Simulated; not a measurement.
**Ta$_{2}$C: strain energy, fitted**

Ta$_{2}$C, P-3m1, a = 3.095 Å, c = 4.921 Å. The structure is a COD entry; whether it is the stable form wasn't checked. The program: PBEsol, PAW, 420 eV, Γ-centred 18×18×10 mesh on 3 atoms, Gaussian smearing 0.10 eV; no spin polarisation. Series: biaxial strain in the a-b plane, c and atoms relaxed; x is the strain in per cent. y is the free energy over the unstrained cell, V0 = 13.611 Å³/atom.

| x (%) | y (meV/atom) |
| --- | --- |
| -3.0 | 47.00 |
| -2.0 | 20.32 |
| -1.0 | 4.92 |
| 0.0 | 0.00 |
| 1.0 | 4.88 |
| 2.0 | ? |
| 3.0 | 41.23 |

**Question.** Fit y = c2 x² + c3 x³ to the other rows, turn c2 into a modulus, and predict the missing energy.

**Answer.** Least squares on the rows shown. y = 4.8986 x² − 0.10606 x³. In eV per unit strain² c2 is 48.99; M is the biaxial modulus (E = M V0 ε²): 48.99 × 160.2 / (13.611) = 577 GPa. At x = 2.0 the fit asked for gives 18.75 meV/atom. The run gave 18.86 meV/atom, so the fit is 0.11 meV/atom too low, within twice the rms miss on the fitted rows (0.08 meV/atom).

Spin–orbit coupling is left out, which can shift energies with elements as heavy as these.

Cost: 7 runs of about 8.2 core-minutes in all, on Arm Neoverse V1 (shared hosts).